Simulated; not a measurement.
# YN (Fm-3m): settings compared, part 2 of 2

Earlier steps stand in the parts before.

## 10. Density of states, HSE03, spin-orbit coupling, no magnetisation

The input, input.yaml:

```yaml
crystal:
  lattice: { a: 4.877, b: 4.877, c: 4.877, alpha: 90.0, beta: 90.0, gamma: 90.0 }
  space_group: 225
  reduce_to_primitive: true
  atoms:
    - { symbol: "Y", wyckoff: "4a", position: [0.0, 0.0, 0.0] }
    - { symbol: "N", wyckoff: "4b", position: [0.5, 0.0, 0.0] }
hamiltonian:
  xc: { exchange: pbe, correlation: pbe, exx: { coeff: 0.25, omega: 0.3 } }
  pseudopotentials: { kind: nc_fr }
magnetization:
  noncollinear: true
  spin_orbit: true
kpoints:
  mp_grid: { grid: [5, 5, 5] }
scf:
  occupations: { method: fermi_dirac, width: 0.15 }
  n_extra_bands: 6
output:
  forces: true
  stress: true
  eigenvalues: true
  dos: { projected: false, de: 0.05 }
  write_density: true
  write_potential: true
  elf: true
  volumetric_format: npy
```

Potentials or basis: PseudoDojo standard (PBE files).

The run is started by

```bash
dft run input.yaml --threads 1 --pin off --max-ram 2560MiB --backend cpu --events-out ev --progress --plain --runs-dir out
```

Output:

```text
Warning: output.stress: scf.convergence.dr2_threshold = 1e-7 eV (the SCF's general default) is looser than the 2e-10 eV advised for a printed stress (1e-10 eV for each atom of the cell: 2). What an SCF threshold leaves in a stress goes as its square root, and in the free energy as the threshold itself, and one threshold admits the most on a small cell: of the crystals measured, under no hybrid functional and no lock of the moments, on runs that ended without the residual-converged pass, on stresses that held no estimate of that error, the worst erred by over 100 MPa in a component at 1e-7 eV an atom and by under 5 at 1e-10. Set scf.convergence.dr2_threshold to 2e-10 eV or tighter. The threshold is an SCF's pass mark: one that does not reach it within its budget of iterations ends unconverged, or closes short of it on a stop that the run arms, and scf.convergence.dr2_threshold's page says what that costs each kind of run
Warning: output.stress: scf.exx.energy_threshold = 1e-6 eV is looser than the 2e-8 eV advised for a stress under a hybrid functional (1e-8 eV for each atom of the cell: 2). Every SCF of the exchange loop can meet its threshold on dr2 while the loop round them stops early: no threshold on dr2 bounds what that leaves in the stress. Set scf.exx.energy_threshold to 2e-8 eV or tighter. The threshold is the loop's pass mark: a loop that does not reach it within its budget of cycles ends unconverged, and scf.exx.energy_threshold's page has the law
Warning: RAYON_NUM_THREADS=1 ignored (pool sized by the plan → 1); use --threads N
crystal.space_group: 225 is read as Fm-3m: the typed cell holds Y4N4 (Y 4a, N 4b). Least distances (Å): Y–Y 3.449, Y–N 2.438, N–N 3.449
crystal.space_group generates its sites in this order, which a site index counts, at these fractional coordinates of the primitive cell where crystal.reduce_to_primitive is true, and else of the cell that is read (crystal.supercell repeats the list replica by replica, and crystal.defects acts on that): 0: Y [0.000000, 0.000000, 0.000000]; 1: N [0.500000, 0.500000, 0.500000];
scf.n_extra_bands = 6 over 16 filled bands (N_el = 16.0): the run solves 22 bands
Engine: dft, x86_64-unknown-linux-gnu
Pseudopotentials: kind: nc_fr
Pseudopotential: Y, nc_fr, valence charge 11, recommended cutoff 979.609905 eV (normal), Y.nc_fr.paw (PseudoDojo's, or run here from an input of PseudoDojo's: the run reads no file of this project's for it)
Pseudopotential: N, nc_fr, valence charge 5, recommended cutoff 1142.878222 eV (normal), N.nc_fr.paw (PseudoDojo's, or run here from an input of PseudoDojo's: the run reads no file of this project's for it)
Functional definition: unnamed
  parameter a_1 = 0.25
  parameter omega_1 = 0.3/angstrom
  exchange = pbe_x + (-a_1)*pbe_x_sr(omega_1) + a_1*exact_x_sr(omega_1)
  correlation = pbe_c
non-collinear run that drives no moment, with spin-orbit: no starting moment large enough to seed its density (crystal.atoms[].spin), no starting occupations that ask for one, no magnetisation constraint and no magnetic field, so the semilocal B_xc is pinned to zero
Crystal: 2 atoms, lattice volume = 29.000 Å³
Basis set: ecut = 1142.878222 eV, 2637 PW (Γ), exchange–correlation on 80×80×80 points (8 copies of the dense FFT grid, shifted against one another)
Bands: 22, of which v1, the nominal top of the filled ones, is band 16 counted from 1 (15 counted from 0)
Symmetry: 48 space group operations + 48 with time reversal
Magnetic group: BNS 225.117 (UNI 1619), of the structure as read, at distance tolerance 3.1e-5 Å
k-points: 10 of 125
Projection manifold: j_resolved (fully-relativistic pseudo-atomic orbitals)
Non-local potential: Y, projectors of the file, l = 0: 2, l = 1: 4, l = 2: 4
Non-local potential: N, projectors of the file, l = 0: 2, l = 1: 4
[... 46 lines left out ...]
  site 1: m = (+0.0000, +0.0000, +0.0000) μB, |m| = 0.0000 μB  (R = 1.01 Å)
Free energy (F): -1376.113984 eV
Frozen-core exchange: scaled_semilocal
Harris-Foulkes:  -1376.113984 eV  (|F-HF|=2.90e-9)
Internal energy: -1376.110717 eV  (E = F + TS)
E sigma→0 (E₀):  -1376.112351 eV
Entropy (-TS):   -0.003267 eV (-1.634 meV/atom)
Fermi energy:    12.344913 eV
--- Per-component energies (eV) ---
  E_band       = -67.439798
  E_kinetic    = 502.154434
  E_local      = -690.372372  (includes V_loc(G=0)·N_el)
  E_nonlocal   = 90.383125
  E_hartree    = 168.603191
  E_xc         = -243.254038
  E_vxc        = -229.902412  (∫ρ·V_xc dr)
  E_exx        = -38.454756  (= α·E_x^exact, valence–valence)
  E_ewald      = -1165.170300
  E_smearing   = -0.003267  (= −TS)
  E_closure    = -0.000001  (closes the sum)
  Σ components = -1376.113984   (vs F -1376.113984, Δ=0.00e0)
--- Forces (eV/Å), atoms counted from 1 ---
  atom   1  Y     -0.00000000     0.00000000    -0.00000000
  atom   2  N     -0.00000000     0.00000000    -0.00000000
  max |Σ_I F_I| component: 1.95e-27 eV/Å
--- Stress (GPa, compression-positive) ---
        1.495409       0.000000      -0.000000
        0.000000       1.495409      -0.000000
       -0.000000      -0.000000       1.495409
  P = ⅓ Tr σ = 1.4954 GPa (14.954 kbar)
--- Band table (eV; the first three rows and the last of 10) ---
  k-point 0: bands = ["-31.2758", "-31.2758", "-10.7471", "-10.7471", "-9.2542", "-9.2542", "-9.2542", "-9.2542", "-2.4932", "-2.4932", "11.7917", "11.7917", "11.8636", "11.8636", "11.8636", "11.8636", "15.8861", "15.8861", "15.8861", "15.8861", "15.9353", "15.9353"]
  k-point 1: bands = ["-31.2285", "-31.2285", "-10.9446", "-10.9446", "-9.5983", "-9.5983", "-9.2842", "-9.2842", "-1.7815", "-1.7815", "9.8969", "9.8969", "10.7196", "10.7196", "10.7428", "10.7428", "16.1962", "16.1962", "16.8608", "16.8608", "16.8819", "16.8819"]
  k-point 2: bands = ["-31.1507", "-31.1507", "-11.3579", "-11.3579", "-9.9324", "-9.9324", "-9.3317", "-9.3317", "-0.6833", "-0.6833", "7.7441", "7.7441", "9.5383", "9.5383", "9.5441", "9.5441", "17.7799", "17.7799", "18.9267", "18.9267", "18.9542", "18.9542"]
  k-point 9: bands = ["-31.1043", "-31.1043", "-11.2892", "-11.2892", "-10.0114", "-10.0114", "-9.6845", "-9.6845", "-1.3774", "-1.3774", "9.1604", "9.1604", "9.9828", "9.9828", "10.2978", "10.2978", "15.8651", "15.8651", "18.1949", "18.1949", "20.3069", "20.3069"]
```

dos.tsv:

```text
# E-E_F[eV]	g_bin_mean(E)[states/eV]	N(E)
# format = dft-dos/2
# fermi_ev = 12.344915
# fermi_mp_grid = 5 5 5
# fermi_mp_shift = 0 0 0
# levels_connected = by_index
# g_bin_mean(E): the states in a bin one row spacing wide, centred on E, divided by that spacing. States that the method places at a single energy (under output.dos.method: tetrahedron, those of a tetrahedron whose four corners have one energy) are counted whole in the row whose bin holds that energy (on the edge of two bins, in the lower row). The sum of g_bin_mean over a run of rows, times the row spacing, is the number of states from half a spacing under the first of them to half a spacing over the last (a plain sum, not the trapezoid rule).
-44.120715	0.000000e0	0.000000e0
-44.070715	0.000000e0	0.000000e0
-44.020715	0.000000e0	0.000000e0
-43.970715	0.000000e0	0.000000e0
-43.920715	0.000000e0	0.000000e0
-43.870715	0.000000e0	0.000000e0
[... 1048 lines left out ...]
8.579285	0.000000e0	2.200000e1
8.629285	0.000000e0	2.200000e1
```

It took 2.2 min on 1 thread of Intel Xeon Platinum 8488C (Sapphire Rapids), shared host; peak memory 0.67 GiB.

Results:

```
Free energy            : -1376.1140 eV
Pressure               : 1.5 GPa
Band gap on the k mesh : 1.05 eV, indirect (least direct gap 1.51 eV)
```

Levels at points of the mesh, in eV from the valence-band top:
```tsv
k point	band 13	band 14	band 15	band 16	band 17	band 18	band 19	band 20
(0.00, 0.00, 0.00)	0.00	0.00	0.00	0.00	4.02	4.02	4.02	4.02
```

States per cell in windows of 1 eV (zero at the valence-band top; states under -8 eV left out):
```csv
from (eV),total
-8.0,0.00
-7.0,0.00
-6.0,0.00
-5.0,0.02
-4.0,1.03
-3.0,1.78
-2.0,2.82
-1.0,0.35
0.0,0.00
1.0,0.06
2.0,0.26
3.0,0.67
4.0,0.77
5.0,0.67
6.0,1.40
7.0,1.59
```

Caveat: the k mesh is coarse (spacing up to 0.45 Å⁻¹), so the values aren't converged, least of all with exact exchange; odd divisions of the mesh miss points on the zone boundary, where band edges often lie, so the gap on the mesh can be too wide; the potentials were made for another functional, which shifts forces and pressure; the thresholds are loose for stress. A k mesh can miss the band edges.

## 11. For comparison

An earlier run on the cell as given: functional PBE; potentials or basis built-in PAW; cutoff 420 eV (not typed: the program's choice for these potentials); k mesh 9 × 9 × 9; occupations fermi-dirac, width 0.05 eV; no spin polarisation.

* Pressure: 3.0 GPa
* Band gap on the k mesh: 0.24 eV, indirect (least direct gap 0.64 eV)

## 12. The runs side by side

| task | level | potentials or basis | spin | cell | k mesh | cutoff (eV) | smearing | mesh quality | gap on the mesh (eV) | pressure (GPa) |
| --- | --- | --- | --- | --- | --- | --- | --- | --- | --- | --- |
| equation of state | LDA | PseudoDojo standard | off | volume scaled by 1.08 | 9 × 9 × 9 | 1143 | methfessel-paxton 0.01 eV | not flagged | - | - |
| density of states | HSE03 | PseudoDojo standard (PBE files) | SOC, no magnetisation | as given | 5 × 5 × 5 | 1143 | fermi-dirac 0.15 eV | coarse | 1.05 | 1.5 |
| single point | PBE | built-in PAW | off | as given | 9 × 9 × 9 | 420 | fermi-dirac 0.05 eV | not flagged | 0.24 | 3.0 |

Caveats: some runs use coarse meshes; odd divisions of the mesh miss points on the zone boundary, where band edges often lie, so the gap on the mesh can be too wide (some runs); the minimum lies near or beyond the end of the volumes run (some runs); the potentials were made for another functional, which shifts forces and pressure (some runs); the thresholds are loose for stress (some runs).

Total energies depend on the potentials used, so only differences within one code and one set of settings carry meaning.
